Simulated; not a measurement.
# MoPd under changes of volume

One of the cells (15.434 Å³/atom); the others are scaled copies at fixed shape and fractional positions:

```
Pd Mo
1.0
     2.79390    0.00000    0.00000
    -1.39695    2.41958    0.00000
     0.00000    0.00000    4.56637
Pd Mo
1 1
Direct
  0.33333 0.66667 0.00000
  0.66667 0.33333 0.50000
```

The cell comes from a database or a generator and needn't be the stable form of this composition.

- Program: an electronic-structure code
- Functional: PBE
- Potentials or basis: built-in PAW
- Cutoff: 420 eV (not typed: the program's choice for these potentials)
- k mesh: 11 × 11 × 6
- Occupations: fermi-dirac, width 0.05 eV
- Spin: no spin polarisation

```csv
volume (Å³/atom),energy over the lowest point (meV/atom),pressure (GPa)
14.508,?,?
14.817,10.44,7.8
15.126,0.53,2.7
15.434,0.00,-1.9
15.743,7.81,-6.0
16.052,23.04,-9.6
16.361,44.86,-12.8
```

**Question.** What does the run at 14.508 Å³/atom give?

**Answer.** Energy over the lowest point 30.88 meV/atom; pressure 13.6 GPa.

Worked out: A Birch-Murnaghan fit of order 3 (a polynomial in V^(-2/3)) to the other rows has its minimum at 15.30 Å³/atom with B0 = V·E''(V) = 226 GPa and B' = 4.9 at fixed shape and positions, which overstates the stiffness. It gives 30.93 meV/atom at 14.508 Å³/atom, against the run's 30.88, and -dE/dV = 13.6 GPa, against 13.6.

Energies are extrapolated to zero smearing.

Run times: 7 timed runs behind this (PBE single point; inputs of 2 atoms) took 1.8 to 3.2 s of wall time each (median 2.3 s), on one thread of Intel Xeon at 2.3 GHz. Launch command: `dft run input.yaml --threads 1 --pin off --max-ram 3584MiB --backend cpu --events-out ev --progress --plain --runs-dir out`. The hosts were shared, and the program was a development build.
